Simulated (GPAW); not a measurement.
# WC (Qusongite) (P-6m2) in GPAW: further runs, part 2 of 2

GPAW 26.7.0.

### 3 Relaxation of cell and atoms, r2SCAN

File run.py:

```python
from ase import Atoms
from ase.filters import FrechetCellFilter
from ase.io import write
from ase.optimize import LBFGS
from gpaw import GPAW, PW

atoms = Atoms(['W', 'C'],
              cell=[[2.9065, 0.0, 0.0],
                    [-1.45325, 2.5171028361, 0.0],
                    [0.0, 0.0, 2.8366]],
              scaled_positions=[[0.0, 0.0, 0.0],
                                [0.6666666667, 0.3333333333, 0.5]],
              pbc=True)

calc = GPAW(mode=PW(800),
            xc='MGGA_X_R2SCAN+MGGA_C_R2SCAN',
            kpts={'size': (7, 7, 7), 'gamma': True},
            occupations={'name': 'fermi-dirac', 'width': 0.05},
            nbands=19,
            convergence={'density': 1e-06, 'energy': 1e-06, 'eigenstates': 1e-10},
            maxiter=150,
            txt='gpaw.txt')
atoms.calc = calc
opt = LBFGS(FrechetCellFilter(atoms), trajectory='relax.traj', logfile='-')
done = opt.run(fmax=0.05, steps=40)
calc.write('gs.gpw')
write('result.traj', atoms)
print('Converged:', done)
print('Cell:', atoms.cell.cellpar().round(4))
print('Volume:', round(atoms.get_volume(), 4))
print(atoms.get_scaled_positions().round(5))
```

Potentials or basis: GPAW PAW data sets (gpaw-data 1.2.1), pw.

Started as:

```bash
> OMP_NUM_THREADS=1 python run.py
```

gpaw.txt:

```text
__  _  _
 | _ |_)|_||  |
 |__||  | ||/\| - 26.7.0

Input parameters:
  mode=PW(ecut=800.0),
  convergence={'density': 1e-06, 'energy': 1e-06, 'eigenstates': 1e-10},
  kpts=MonkhorstPack(size=(7, 7, 7), gamma=True),
  maxiter=150,
  nbands=19,
  occupations=Occupations(name='fermi-dirac', width=0.05),
  xc=XC(name='MGGA_X_R2SCAN+MGGA_C_R2SCAN')

Diagonalizing LCAO Hamiltonian
Converting LCAO to pw mode

           C

       W

Atoms  # Å, Bohr magnetons
|   | symbol |        x |        y |        z |    initial magnetic moments |
|---|--------|----------|----------|----------|-----------------------------|
| 0 |      W | 0.000000 | 0.000000 | 0.000000 | ( 0.0000,  0.0000,  0.0000) |
| 1 |      C | 1.453250 | 0.839034 | 1.418300 | ( 0.0000,  0.0000,  0.0000) |

Unit cell  # Å
| periodic |         x |        y |        z |  lengths |     angles |
|----------|-----------|----------|----------|----------|------------|
|      yes |  2.906500 | 0.000000 | 0.000000 | 2.906500 |  90.000000 |
|      yes | -1.453250 | 2.517103 | 0.000000 | 2.906500 |  90.000000 |
|      yes |  0.000000 | 0.000000 | 2.836600 | 2.836600 | 120.000000 |

Number of symmetries: 12
Symmetry operations  # r_c * U_cc + t_c -> r_c
|    | kind |            matrix            |
|----|------|------------------------------|
|  0 |  σ   |  1, 1, 0,  0,-1, 0,  0, 0, 1 |
|  1 |  C2  |  1, 1, 0,  0,-1, 0,  0, 0,-1 |
|  2 |  E   |  1, 0, 0,  0, 1, 0,  0, 0, 1 |
|  3 |  σ   |  1, 0, 0,  0, 1, 0,  0, 0,-1 |
|  4 |  C3  |  0, 1, 0, -1,-1, 0,  0, 0, 1 |
|  5 |  S3  |  0, 1, 0, -1,-1, 0,  0, 0,-1 |
|  6 |  σ   |  0,-1, 0, -1, 0, 0,  0, 0, 1 |
|  7 |  C2  |  0,-1, 0, -1, 0, 0,  0, 0,-1 |
|  8 |  σ   | -1, 0, 0,  1, 1, 0,  0, 0, 1 |
|  9 |  C2  | -1, 0, 0,  1, 1, 0,  0, 0,-1 |
| 10 |  C3  | -1,-1, 0,  1, 0, 0,  0, 0, 1 |
| 11 |  S3  | -1,-1, 0,  1, 0, 0,  0, 0,-1 |
[... 188 lines left out ...]
No gap
No difference between direct/indirect transitions

Stress tensor  # eV/Ang^3
|         x |         y |        z |
|-----------|-----------|----------|
| -0.012041 |  0.000000 | 0.000000 |
|  0.000000 | -0.012041 | 0.000000 |
|  0.000000 |  0.000000 | 0.000057 |

Forces  # eV/Ang
|        x |       y |       z |
|----------|---------|---------|
| -0.00000 | 0.00000 | 0.00000 |  # W    0
|  0.00000 | 0.00000 | 0.00000 |  # C    1

Interpolating wave functions to new cell

           C

       W

Atoms  # Å, Bohr magnetons
|   | symbol |         x |        y |        z |    initial magnetic moments |
|---|--------|-----------|----------|----------|-----------------------------|
| 0 |      W | -0.000000 | 0.000000 | 0.000000 | ( 0.0000,  0.0000,  0.0000) |
| 1 |      C |  1.454548 | 0.839783 | 1.418294 | ( 0.0000,  0.0000,  0.0000) |

Unit cell  # Å
| periodic |         x |         y |        z |  lengths |     angles |
|----------|-----------|-----------|----------|----------|------------|
|      yes |  2.909095 | -0.000000 | 0.000000 | 2.909095 |  90.000000 |
|      yes | -1.454548 |  2.519350 | 0.000000 | 2.909095 |  90.000000 |
|      yes |  0.000000 |  0.000000 | 2.836588 | 2.836588 | 120.000000 |

Number of symmetries: 12
Symmetry operations  # r_c * U_cc + t_c -> r_c
|    | kind |            matrix            |
|----|------|------------------------------|
|  0 |  σ   |  1, 1, 0,  0,-1, 0,  0, 0, 1 |
|  1 |  C2  |  1, 1, 0,  0,-1, 0,  0, 0,-1 |
|  2 |  E   |  1, 0, 0,  0, 1, 0,  0, 0, 1 |
|  3 |  σ   |  1, 0, 0,  0, 1, 0,  0, 0,-1 |
|  4 |  C3  |  0, 1, 0, -1,-1, 0,  0, 0, 1 |
|  5 |  S3  |  0, 1, 0, -1,-1, 0,  0, 0,-1 |
|  6 |  σ   |  0,-1, 0, -1, 0, 0,  0, 0, 1 |
|  7 |  C2  |  0,-1, 0, -1, 0, 0,  0, 0,-1 |
|  8 |  σ   | -1, 0, 0,  1, 1, 0,  0, 0, 1 |
|  9 |  C2  | -1, 0, 0,  1, 1, 0,  0, 0,-1 |
| 10 |  C3  | -1,-1, 0,  1, 0, 0,  0, 0, 1 |
| 11 |  S3  | -1,-1, 0,  1, 0, 0,  0, 0,-1 |
[... 190 lines left out ...]
No gap
No difference between direct/indirect transitions

Stress tensor  # eV/Ang^3
|         x |         y |        z |
|-----------|-----------|----------|
| -0.006585 |  0.000000 | 0.000000 |
|  0.000000 | -0.006585 | 0.000000 |
|  0.000000 |  0.000000 | 0.001982 |

Forces  # eV/Ang
|        x |        y |       z |
|----------|----------|---------|
| -0.00000 |  0.00000 | 0.00000 |  # W    0
| -0.00000 | -0.00000 | 0.00000 |  # C    1

Interpolating wave functions to new cell

           C

       W

Atoms  # Å, Bohr magnetons
|   | symbol |         x |        y |        z |    initial magnetic moments |
|---|--------|-----------|----------|----------|-----------------------------|
| 0 |      W | -0.000000 | 0.000000 | 0.000000 | ( 0.0000,  0.0000,  0.0000) |
| 1 |      C |  1.456206 | 0.840741 | 1.417832 | ( 0.0000,  0.0000,  0.0000) |

Unit cell  # Å
| periodic |         x |         y |        z |  lengths |     angles |
|----------|-----------|-----------|----------|----------|------------|
|      yes |  2.912413 | -0.000000 | 0.000000 | 2.912413 |  90.000000 |
|      yes | -1.456206 |  2.522223 | 0.000000 | 2.912413 |  90.000000 |
|      yes |  0.000000 |  0.000000 | 2.835663 | 2.835663 | 120.000000 |

Number of symmetries: 12
Symmetry operations  # r_c * U_cc + t_c -> r_c
|    | kind |            matrix            |
|----|------|------------------------------|
|  0 |  σ   |  1, 1, 0,  0,-1, 0,  0, 0, 1 |
|  1 |  C2  |  1, 1, 0,  0,-1, 0,  0, 0,-1 |
|  2 |  E   |  1, 0, 0,  0, 1, 0,  0, 0, 1 |
|  3 |  σ   |  1, 0, 0,  0, 1, 0,  0, 0,-1 |
|  4 |  C3  |  0, 1, 0, -1,-1, 0,  0, 0, 1 |
|  5 |  S3  |  0, 1, 0, -1,-1, 0,  0, 0,-1 |
|  6 |  σ   |  0,-1, 0, -1, 0, 0,  0, 0, 1 |
|  7 |  C2  |  0,-1, 0, -1, 0, 0,  0, 0,-1 |
|  8 |  σ   | -1, 0, 0,  1, 1, 0,  0, 0, 1 |
|  9 |  C2  | -1, 0, 0,  1, 1, 0,  0, 0,-1 |
| 10 |  C3  | -1,-1, 0,  1, 0, 0,  0, 0, 1 |
| 11 |  S3  | -1,-1, 0,  1, 0, 0,  0, 0,-1 |
[... 192 lines left out ...]
No gap
No difference between direct/indirect transitions

Stress tensor  # eV/Ang^3
|         x |         y |        z |
|-----------|-----------|----------|
| -0.000030 | -0.000000 | 0.000000 |
| -0.000000 | -0.000030 | 0.000000 |
|  0.000000 |  0.000000 | 0.002462 |

Forces  # eV/Ang
|        x |       y |       z |
|----------|---------|---------|
| -0.00000 | 0.00000 | 0.00000 |  # W    0
| -0.00000 | 0.00000 | 0.00000 |  # C    1

# Writing to gs.gpw (mode='')
```

What came out:

```
Free energy                            : -35.6656 eV
Relaxed volume                         : 10.42 Å³/atom
Relaxed cell                           : a = 2.912 Å, b = 2.912 Å, c = 2.836 Å, α = 90.00°, β = 90.00°, γ = 120.00°
Space group after relaxing (to 0.05 Å) : P-6m2 (No. 187)
Energy gained by relaxing              : 0.3 meV/atom
Ionic steps                            : 3
Pressure after relaxing                : -0.1 GPa
Band gap on the k mesh                 : none (metal or under the smearing width)
```

The path:
| step | energy change (eV) | largest force (eV/Å) | pressure (GPa) | volume (Å³) |
| --- | --- | --- | --- | --- |
| 1 | 0.0000 | 0.0000 | 1.28 | 20.75 |
| 2 | -0.0004 | 0.0000 | 0.60 | 20.79 |
| 3 | -0.0006 | 0.0000 | -0.13 | 20.83 |

Final structure:
```
W C
1.0
     2.91241    0.00000    0.00000
    -1.45621    2.52222    0.00000
     0.00000    0.00000    2.83566
W C
1 1
Direct
  0.00000 0.00000 0.00000
  0.66667 0.33333 0.50000
```

Caveat: the real-space grid changes only in steps as the cell moves; the PAW data sets were made with another functional, which shifts forces and pressure a little.
